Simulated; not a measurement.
# CdI2: what symmetry allows forces and stress to be

```
Cd I
1.0
     4.30070    0.00000    0.00000
    -2.15035    3.70695   -0.14702
     0.00000   -0.27436    7.18803
Cd I
1 2
Cartesian
  0.0000 -0.0722 -0.3436
  0.0000 2.4212 1.7868
  2.1503 1.0836 5.5979
```

Computed with DFT PBE, scalar-relativistic, plane waves, PAW.

Cutoff 420 eV; k points 9×9×4 on the computed 3-atom cell (Γ-centred); Gaussian smearing, width 0.02 eV; no spin polarisation.

This distorted cell has space group Cm, with 2 operations.

Question: Without a calculation: in which directions can each atom feel a force?

Answer: A force must be left unchanged by every operation that keeps its atom in place, so it lies in the space that those operations leave fixed. Atoms that the group maps onto each other feel forces of one size.
```tsv
atom	site symmetry	operations at the site	equivalent to atom	allowed force (Cartesian)
Cd1	m	2	1	in the plane normal to (1.00, 0.00, 0.00)
I2	m	2	2	in the plane normal to (1.00, 0.00, 0.00)
I3	m	2	3	in the plane normal to (1.00, 0.00, 0.00)
```

That leaves 6 independent force components of 9, tied by 2 conditions that the forces sum to zero, so 4 remain. A relaxation in this cell that keeps the symmetry moves the atoms in these directions alone.

Question: And the stress tensor?

Answer: It must be invariant under the point group, which leaves 4 independent components: xz, xy vanish.

Question: Do the computed values obey this?

Answer: Yes. Forces (eV/Å):
```
Cd1  0.000  1.841  2.685
I2   0.000 -0.087 -0.777
I3   0.000 -1.754 -1.908
```

Stress (GPa, compression positive, xx yy zz yz xz xy): 2.52 7.21 0.52 2.42 0.00 0.00. The program imposes the same operations on density, forces and stress, so this confirms the analysis and is no independent test of the calculation.

  The cell holds layers, and where no dispersion correction was added their binding is poorly described.

Time and hardware: the PBE single point behind this (3 atoms in its input) took 32 s (wall time) on one thread (processor not recorded). The program was a development build.
